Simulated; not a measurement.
# V2O3 (R-3c): which magnetic order lies lowest, part 2 of 4

Which of a few magnetic orders of V2O3 (R-3c) is lowest at one geometry?

DFT PBE, scalar-relativistic, plane waves, PAW. The steps go on from the part before.

### 3 Antiferromagnetic, in the cell as typed

File input.yaml:

```yaml
crystal:
  lattice:
    - [2.4259269091, 1.400609554, 4.7705932938]
    - [-2.4259269091, 1.400609554, 4.7705932938]
    - [0.0, -2.801219108, 4.7705932938]
  atoms:
    - { symbol: V, position: [0.3402853336, 0.3402853336, 0.3402853336], spin: 2.0 }
    - { symbol: V, position: [0.1597146664, 0.1597146664, 0.1597146664], spin: 2.0 }
    - { symbol: V, position: [0.6597146664, 0.6597146664, 0.6597146664], spin: -2.0 }
    - { symbol: V, position: [0.8402853336, 0.8402853336, 0.8402853336], spin: -2.0 }
    - { symbol: O, position: [0.5744492812, 0.9255507188, 0.25] }
    - { symbol: O, position: [0.25, 0.5744492812, 0.9255507188] }
    - { symbol: O, position: [0.9255507188, 0.25, 0.5744492812] }
    - { symbol: O, position: [0.4255507188, 0.0744492812, 0.75] }
    - { symbol: O, position: [0.75, 0.4255507188, 0.0744492812] }
    - { symbol: O, position: [0.0744492812, 0.75, 0.4255507188] }
basis:
  ecutwfc: 420
  ecutrho_ratio: 4
kpoints:
  mp_grid: { grid: [6, 6, 6] }
hamiltonian:
  xc: pbe
scf:
  occupations: { method: gaussian, width: 0.05 }
  lower_state_search: "off"
output:
  forces: true
  stress: true
  eigenvalues: true
  populations: true
magnetization:
  spin_polarized: true
```

Command:

```sh
$ dft run input.yaml --threads 4 --pin off --max-ram 10240MiB --backend cpu --events-out ev --progress --plain --runs-dir out
```

The program printed:

```text
Warning: RAYON_NUM_THREADS=4 ignored (pool sized by the plan → 4); use --threads N
Engine: dft, x86_64-unknown-linux-gnu
Pseudopotentials: kind: paw
Pseudopotential: V, paw, valence charge 13, recommended cutoff 420 eV (normal), V.paw
Pseudopotential: O, paw, valence charge 6, recommended cutoff 420 eV (normal), O.paw
Functional definition: PBE
  parameter kappa = 0.804
  parameter beta = 0.06672455060314922
  exchange = pbe_x(kappa = kappa, mu = beta*pi^2/3)
  correlation = pbe_c(beta = beta)
Crystal: 10 atoms, lattice volume = 97.256 Å³
Basis set: ecut = 420 eV, 1899 PW (Γ), exchange–correlation on 80×80×80 points (8 copies of the dense FFT grid, shifted against one another)
Bands: 58, of which v1, the nominal top of the filled ones, is band 44 counted from 1 (43 counted from 0)
Symmetry: 6 space group operations
Space group: R32 (ITA 155), of the structure as read, at distance tolerance 4.6e-5 Å
Magnetic group: BNS 167.106 (UNI 1336), of the structure as read, at distance tolerance 4.6e-5 Å
k-points: 32 of 216 (time reversal used)
Non-local potential: V, projectors of the file, l = 0: 3, l = 1: 2, l = 2: 3, l = 3: 1
Non-local potential: O, projectors of the file, l = 0: 2, l = 1: 2, l = 2: 1
PAW form: soft (Blöchl's): semilocal exchange-correlation on the pseudo side does not see the compensation charge
PAW one-centre angular grid: V, 590 points (default); XC on 64 Gauss nodes
PAW one-centre angular grid: O, 110 points (default); XC on 64 Gauss nodes
Initial density: superposition of atomic densities (chi_scale 0.1, normalization cell, long waves kept (reshape's long-wave potential 0.00 eV rms))
Starting moments: Σ|m| = 8 μB on 4 of 10 sites
Starting magnetic order: antiferromagnet; an inversion exchanges its spin sublattices: spin-degenerate at every k-point
Initial wavefunctions: pseudopotential atomic-orbital guess
Functional: x = pbe(κ = 0.804, μ = 0.2195149727645171), c = pbe(β = 0.06672455060314922)
SCF iter   1: F=—  HF=-15062.844911 eV  |F-HF|=—  |Δ(HF+E_count)|=         —  Δρ=6.33e-2 (↑6.33e-2 ↓6.33e-2)  dr2=1.14e1  dr2_m=1.12e0  M=-0.000 μB ∫|m|=6.334 μB  β_m=0.30  ethr=3.10e-3  ⟨swp⟩=5.9  Hψ=12510  notcnv=0  defer=31
preconditioner: auto → Kerker (q_TF=auto, 2.683 Å⁻¹)  [metal: Δε(μ)=0.003 eV  Ē_g=8.907 eV  σ=0.050 eV  W_gap=0.03  n_scr=34 (ndim 8)  ℏωp=28.2 eV  f_vac=0.000  D(μ)=16.23/eV (n_scr^D=284)]
spin=Collinear: Kerker preconditioning applied to the charge; magnetization (m = ρ↑ − ρ↓) channel mixes plain (no charge-response kernel on spin).
SCF iter   2: F=—  HF=-15061.835210 eV  |F-HF|=—  |Δ(HF+E_count)|=    1.01e0  Δρ=3.80e-2 (↑3.80e-2 ↓3.80e-2)  dr2=2.12e0  dr2_m=8.91e-1  M=-0.000 μB ∫|m|=5.972 μB  β_m=0.30  ethr=3.10e-3  ⟨swp⟩=3.1  Hψ=7522  notcnv=0  defer=440
SCF iter   3: F=—  HF=-15061.914294 eV  |F-HF|=—  |Δ(HF+E_count)|=   7.91e-2  Δρ=2.88e-2 (↑2.88e-2 ↓2.88e-2)  dr2=1.12e0  dr2_m=5.47e-1  M=0.000 μB ∫|m|=5.842 μB  β_m=0.30  ethr=2.41e-3  ⟨swp⟩=2.0  Hψ=4690  notcnv=0  defer=442
SCF iter   4: F=—  HF=-15061.842060 eV  |F-HF|=—  |Δ(HF+E_count)|=   7.22e-2  Δρ=2.14e-2 (↑2.14e-2 ↓2.13e-2)  dr2=1.40e-1  dr2_m=3.67e-1  M=-0.003 μB ∫|m|=5.677 μB  β_m=0.30  ethr=1.27e-3  ⟨swp⟩=2.1  Hψ=5525  notcnv=0  defer=442
SCF iter   5: F=—  HF=-15061.927290 eV  |F-HF|=—  |Δ(HF+E_count)|=   8.52e-2  Δρ=1.56e-2 (↑1.48e-2 ↓1.56e-2)  dr2=3.14e-2  dr2_m=1.95e-1  M=0.026 μB ∫|m|=5.646 μB  β_m=0.30  ethr=1.59e-4  ⟨swp⟩=3.1  Hψ=6968  notcnv=0  defer=430
SCF iter   6: F=—  HF=-15061.983648 eV  |F-HF|=—  |Δ(HF+E_count)|=   5.64e-2  Δρ=1.27e-2 (↑1.27e-2 ↓9.66e-3)  dr2=3.06e-2  dr2_m=1.06e-1  M=-0.111 μB ∫|m|=5.623 μB  β_m=0.30  ethr=3.57e-5  ⟨swp⟩=2.0  Hψ=5555  notcnv=0  defer=430
SCF iter   7: F=—  HF=-15062.008742 eV  |F-HF|=—  |Δ(HF+E_count)|=   2.51e-2  Δρ=8.49e-3 (↑8.20e-3 ↓8.49e-3)  dr2=6.28e-3  dr2_m=5.95e-2  M=-0.008 μB ∫|m|=5.590 μB  β_m=0.30  ethr=3.48e-5  ⟨swp⟩=1.5  Hψ=3992  notcnv=0  defer=430
Mixer restart at iter 7: flushing history
spin-set hold released at iteration 7 (site moments contracting): the magnetisation degrees of freedom join the quasi-Newton model from the next iteration; the mixer history was flushed
SCF iter   8: F=—  HF=-15062.024464 eV  |F-HF|=—  |Δ(HF+E_count)|=   1.57e-2  Δρ=6.63e-3 (↑6.63e-3 ↓6.12e-3)  dr2=4.89e-3  dr2_m=3.47e-2  M=-0.035 μB ∫|m|=5.565 μB  β_m=0.65  ethr=7.14e-6  ⟨swp⟩=2.2  Hψ=5156  notcnv=0  defer=430
SCF iter   9: F=—  HF=-15062.064561 eV  |F-HF|=—  |Δ(HF+E_count)|=   4.01e-2  Δρ=1.38e-2 (↑1.33e-2 ↓1.38e-2)  dr2=6.16e-1  dr2_m=6.99e-2  M=0.543 μB ∫|m|=5.492 μB  β_m=0.36  ethr=5.55e-6  ⟨swp⟩=2.5  Hψ=7263  notcnv=0  defer=430  recentre
SCF iter  10: F=—  HF=-15062.046570 eV  |F-HF|=—  |Δ(HF+E_count)|=   1.80e-2  Δρ=8.50e-4 (↑8.50e-4 ↓6.57e-4)  dr2=9.54e-4  dr2_m=3.69e-4  M=-0.015 μB ∫|m|=5.481 μB  β_m=0.60  ethr=5.55e-6  ⟨swp⟩=2.3  Hψ=6327  notcnv=0  defer=430
SCF iter  11: F=—  HF=-15062.047192 eV  |F-HF|=—  |Δ(HF+E_count)|=   6.21e-4  Δρ=3.55e-4 (↑2.85e-4 ↓3.55e-4)  dr2=3.85e-4  dr2_m=4.45e-5  M=-0.001 μB ∫|m|=5.461 μB  β_m=0.80  ethr=1.08e-6  ⟨swp⟩=2.1  Hψ=4826  notcnv=0  defer=430
SCF iter  12: F=—  HF=-15062.047509 eV  |F-HF|=—  |Δ(HF+E_count)|=   3.17e-4  Δρ=1.74e-4 (↑1.21e-4 ↓1.74e-4)  dr2=8.28e-5  dr2_m=8.61e-6  M=-0.001 μB ∫|m|=5.446 μB  β_m=0.90  ethr=4.38e-7  ⟨swp⟩=2.0  Hψ=4669  notcnv=0  defer=430
SCF iter  13: F=—  HF=-15062.047565 eV  |F-HF|=—  |Δ(HF+E_count)|=   5.66e-5  Δρ=5.67e-5 (↑5.40e-5 ↓5.67e-5)  dr2=9.30e-6  dr2_m=1.13e-6  M=0.000 μB ∫|m|=5.437 μB  β_m=0.95  ethr=9.40e-8  ⟨swp⟩=2.0  Hψ=5396  notcnv=0  defer=430
SCF iter  14: F=—  HF=-15062.047568 eV  |F-HF|=—  |Δ(HF+E_count)|=   2.38e-6  Δρ=7.32e-5 (↑7.32e-5 ↓3.73e-5)  dr2=9.99e-6  dr2_m=7.27e-7  M=0.001 μB ∫|m|=5.437 μB  β_m=0.95  ethr=1.06e-8  ⟨swp⟩=2.0  Hψ=5087  notcnv=0  defer=430
SCF iter  15: F=—  HF=-15062.047566 eV  |F-HF|=—  |Δ(HF+E_count)|=   1.27e-6  Δρ=3.47e-5 (↑3.47e-5 ↓1.74e-5)  dr2=2.09e-6  dr2_m=3.55e-7  M=0.001 μB ∫|m|=5.437 μB  β_m=0.98  ethr=1.06e-8  ⟨swp⟩=2.0  Hψ=4656  notcnv=0  defer=430
SCF iter  16: F=-15062.047566 eV  HF=-15062.047566 eV  |F-HF|=3.83e-9  |Δ(HF+E_count)|=   3.24e-8  Δρ=3.89e-6 (↑3.35e-6 ↓3.89e-6)  dr2=1.88e-8  dr2_m=6.09e-9  M=-0.000 μB ∫|m|=5.438 μB  ethr=1.14e-10  ⟨swp⟩=9.1  Hψ=15189  notcnv=0
SCF 1 converged in 16 iterations: F = -15062.047566 eV  dr2 = 1.88e-8
SCF converged after 16 iterations
Magnetization: -0.0001 μB (43.9999 up, 44.0001 down)
Absolute magnetization: 5.4433 μB (∫|ρ↑−ρ↓|, with the PAW one-centre terms)
Spin contamination: 2.1136 ħ² per cell (⟨S²⟩ above its minimum at these occupations)
Per-site moments (μB) at R_I (Å): [(1.0145253979678968, 0.8127571354679979), (1.014525397967898, 0.8127571354679979), (-1.0145744587465761, 0.8127571354679979), (-1.0145744587465753, 0.8127571354679975), (0.011252790526366916, 0.8127571354679975), (0.011252790526366956, 0.8127571354679979), (0.01125279052636696, 0.8127571354679979), (-0.011250624347451334, 0.8127571354679979), (-0.011250624347451294, 0.8127571354679979), (-0.011250624347451237, 0.8127571354679979)]
Free energy (F): -15062.047566 eV
Harris-Foulkes:  -15062.047566 eV  (|F-HF|=3.83e-9)
Internal energy: -15062.027598 eV  (E = F + TS)
E sigma→0 (E₀):  -15062.037582 eV
Entropy (-TS):   -0.019968 eV (-1.997 meV/atom)
Fermi energy:    13.237266 eV
--- Per-component energies (eV) ---
  E_band       = -714.656570
  E_kinetic    = 2397.589607
  E_local      = -6065.549969  (includes V_loc(G=0)·N_el)
  E_nonlocal   = 104.396632
  E_hartree    = 2538.517868
  E_xc         = -963.921204
  E_vxc        = -1225.917644  (∫ρ·V_xc dr)
  E_paw        = -5398.810992  (= ΣΔE_a)
  E_vpaw       = -1002.228732  (= ΣTr[D̂ρ^β])
  E_aug_tail   = 0.015875  (compensation charges beyond the density's cutoff)
  E_ewald      = -7674.265415
  E_smearing   = -0.019968  (= −TS)
  E_closure    = -0.000000  (closes the sum)
  Σ components = -15062.047566   (vs F -15062.047566, Δ=0.00e0)
--- Forces (eV/Å), atoms counted from 1 ---
  atom   1  V     -0.00000000    -0.00000000     0.26903401
  atom   2  V      0.00000000     0.00000000    -0.26903401
  atom   3  V      0.00000000     0.00000000    -0.26901073
  atom   4  V      0.00000000    -0.00000000     0.26901073
  atom   5  O     -0.04518590     0.00000000     0.00000000
  atom   6  O      0.02259295    -0.03913214    -0.00000000
  atom   7  O      0.02259295     0.03913214     0.00000000
  atom   8  O      0.04514273    -0.00000000     0.00000000
  atom   9  O     -0.02257137     0.03909475     0.00000000
  atom  10  O     -0.02257137    -0.03909475    -0.00000000
  max |Σ_I F_I| component: 3.82e-17 eV/Å
--- Stress (GPa, compression-positive) ---
        2.196449      -0.000000      -0.000000
       -0.000000       2.196449       0.000000
       -0.000000       0.000000      -0.067867
  P = ⅓ Tr σ = 1.4417 GPa (14.417 kbar)
--- Band table (eV; the first three rows and the last of 64) ---
  k-point 0 ↑: bands = ["-52.2199", "-52.1696", "-50.9320", "-50.8801", "-26.2317", "-26.1326", "-26.1326", "-26.0907", "-26.0907", "-25.8475", "-25.1322", "-24.7628", "-24.7628", "-24.7408", "-24.7290", "-24.7290", "-7.3904", "-6.0683", "-6.0683", "-5.8351", "-5.6625", "-5.6625", "5.3356", "6.1048", "6.1048", "6.6555", "6.7191", "6.7191", "7.2416", "7.2416", "7.3302", "7.3302", "7.8610", "7.9659", "8.6343", "9.5464", "9.5464", "9.9288", "10.2532", "10.2532", "12.1080", "12.9251", "12.9251", "13.0717", "13.0717", "14.1329", "14.2119", "14.2119", "14.6606", "15.0239", "15.0239", "15.8174", "15.8920", "15.8920", "15.9813", "15.9813", "17.5383", "17.5383"]
  k-point 1 ↑: bands = ["-52.2195", "-52.1697", "-50.9319", "-50.8805", "-26.2291", "-26.1361", "-26.1307", "-26.0939", "-26.0844", "-25.8496", "-25.1309", "-24.7725", "-24.7606", "-24.7447", "-24.7291", "-24.7223", "-7.2634", "-6.0733", "-6.0618", "-5.8689", "-5.7401", "-5.7116", "5.5086", "6.1357", "6.2573", "6.2772", "6.5995", "6.9507", "7.1737", "7.1870", "7.3125", "7.5612", "7.9740", "8.3598", "8.6183", "9.3649", "9.4651", "9.6906", "9.8445", "10.0400", "12.2069", "12.8750", "13.0103", "13.0960", "13.1907", "14.0912", "14.3390", "14.4198", "14.5640", "15.0346", "15.1109", "15.7411", "15.7771", "15.8610", "16.0834", "16.1558", "17.3521", "17.3618"]
  k-point 2 ↑: bands = ["-52.2187", "-52.1700", "-50.9317", "-50.8814", "-26.2233", "-26.1387", "-26.1301", "-26.0988", "-26.0750", "-25.8539", "-25.1282", "-24.7890", "-24.7581", "-24.7468", "-24.7272", "-24.7177", "-6.9208", "-6.1212", "-6.0398", "-5.9475", "-5.9292", "-5.8275", "5.8371", "6.1917", "6.2359", "6.3706", "6.6246", "7.0389", "7.0922", "7.2762", "7.4070", "7.9192", "8.0164", "8.3080", "8.6689", "8.7741", "9.1426", "9.2851", "9.7100", "9.7672", "12.3458", "12.6882", "13.1798", "13.2398", "13.3354", "13.9706", "14.3829", "14.7666", "14.8538", "15.0248", "15.1538", "15.6474", "15.8310", "15.9608", "16.1524", "16.4326", "16.8822", "16.9922"]
  k-point 31 ↓: bands = ["-52.2167", "-52.1728", "-50.9289", "-50.8836", "-26.2023", "-26.1480", "-26.1480", "-26.0748", "-26.0748", "-25.8781", "-25.1044", "-24.7869", "-24.7869", "-24.7715", "-24.7054", "-24.7054", "-6.6747", "-6.6583", "-5.8784", "-5.8784", "-5.8614", "-5.8614", "6.4011", "6.4011", "6.5230", "6.5230", "6.6469", "6.7843", "7.2691", "7.3216", "7.3372", "7.3372", "7.4394", "7.4394", "8.8488", "8.8606", "9.4152", "9.4152", "9.5379", "9.5379", "12.9765", "12.9765", "13.3454", "13.6036", "13.6036", "13.8404", "14.5105", "14.5714", "14.5714", "14.9953", "14.9953", "15.1802", "16.0410", "16.0410", "16.5787", "16.5787", "16.7857", "16.7857"]
--- Löwdin populations: 10 sites ---
  site symbol       q [e]    m [muB]
     0      V     11.8538     1.3359
     1      V     11.8538     1.3359
     2      V     11.8537    -1.3359
     3      V     11.8537    -1.3359
     4      O      6.7112     0.0167
     5      O      6.7112     0.0167
     6      O      6.7112     0.0167
     7      O      6.7112    -0.0167
     8      O      6.7112    -0.0167
     9      O      6.7112    -0.0167
  spilling = 0.003611 (of n_electrons = 88.000000)
```

It took 30 s on 4 threads of Intel Xeon at 2.50GHz (Skylake/Cascade Lake), shared host; peak memory 0.64 GiB.

This gives: volume 9.726 Å³/atom, pressure 1.44 GPa, metallic, moments in the atoms' spheres V 1.01, -1.01 μB.

In this order, neighbours among magnetic atoms: 1 of 4 parallel, 3 of 9 parallel (shell by shell, nearest first).

(Part 2 of 4 ends here.)
